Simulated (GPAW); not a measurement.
Runs of GPAW 26.7.0 on SnSe2. It takes space group P-3m1 (No. 164, trigonal). The conventional cell has a = 3.811 Å, b = 3.811 Å, c = 6.136 Å, α = 90.00°, β = 90.00°, γ = 120.00°. Sn (site symmetry -3m) is surrounded by 6 Se at 2.68 Å. Se (site symmetry 3m) has 3 Sn at 2.68 Å as nearest neighbours. 

```tsv
task	level	potentials or basis	spin	cell	optimizer	fmax	max steps	target pressure	band path	gap on the mesh (eV)	pressure (GPa)	largest force (eV/Å)
relaxation of cell and atoms	PBEsol+D4	PAW data sets generated in the run's folder for this functional, pw	off	relaxed to -1 GPa	FIRE	0.02 eV/Å	40	-1 GPa	-	0.63	-1.1	0.02
relaxation of cell and atoms	revPBE+D3(BJ)	the program's PAW data sets (release 1.2.1) made for this functional, pw	off	relaxed	BFGS	0.02 eV/Å	100	-	-	0.56	0.0	0.01
band structure	PBEsol	PAW data sets generated in the run's folder for this functional, pw	SOC, no magnetisation	as given	-	-	-	-	GMKGALHA,LM,KH	0.65	2.4	0.54
relaxation of cell and atoms	PBEsol+D3(BJ)	PAW data sets generated in the run's folder for this functional, pw	off	relaxed to 20 GPa	BFGS	0.02 eV/Å	60	20 GPa	-	(b)	20.0	0.01
band structure	optPBE-vdW	GPAW PAW data sets (gpaw-data 1.2.1), pw	SOC, no magnetisation	as given	-	-	-	-	GMKGALHA,LM,KH	0.73	-	(a)
```

Alike in all rows: k mesh 6 × 6 × 3; cutoff (eV) 600; smearing fermi-dirac 0.05 eV.

Problem. Fill in the values left out.

Solution. (a) 1.03; (b) none.

Caveats: the real-space grid changes only in steps as the cell moves (some runs); spin-orbit coupling is left out, which moves the levels of the heavy elements (some runs); an odd mesh through Γ misses points on the zone boundary, where band edges often lie (some runs); spin-orbit coupling was added after a scalar SCF, so levels and gaps hold it while energy, forces, pressure and moments don't (some runs); this program's spin-orbit splittings come out too wide for heavy elements (some runs); this functional lacks dispersion, which binds the layers, so the pressure and a relaxed spacing across them are unreliable (some runs).

A k mesh can miss the band edges, and rows without SOC leave out spin-orbit coupling on Se, Sn.

Runs at the PBE level aren't shown here.

Wall-clock times with 3 atoms in the input: PBEsol band structure, 48 s; optPBE-vdW band structure, 73 s; PBEsol+D3(BJ) cell relaxation, 97 s; revPBE+D3(BJ) cell relaxation, 1.9 min; PBEsol+D4 cell relaxation, 3 min. They ran on one thread of Intel Xeon 6975P-C (Granite Rapids) or Intel Xeon Platinum 8375C (Ice Lake). Each time covers all that its run computed. The hosts were shared with other jobs.
